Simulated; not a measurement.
Computed with an electronic-structure code, DFT PBE, scalar-relativistic, plane waves, PAW.

Plane waves to 420 eV, a k mesh through Γ of 10×10×10 on the computed 2-atom cell and Gaussian smearing (0.05 eV); no spin polarisation.

Structure with the computed forces (eV/Å) in the last three columns:

```xyz
2
Lattice="0.0259 2.8844 2.8760 2.9248 0.0259 2.8760 2.9507 2.9103 0.0000" Properties=species:S:1:pos:R:3:forces:R:3 pbc="T T T" pressure_GPa=10.65
Mg    0.1007   -0.2195    0.0000   -0.2310    2.2660    0.0000
Te    2.8500    3.1299    2.8760    0.2310   -2.2660    0.0000
```

Stress tensor (GPa, compression positive):

```
 5.89  1.41  0.00
 1.41 21.66  0.00
 0.00  0.00  4.39
```

This rock-salt form isn't the usual stable structure of the compound.

The PBE single point behind this (2 atoms in its input) needed 53 s (wall time) on one thread (processor not recorded). The program was a development build.
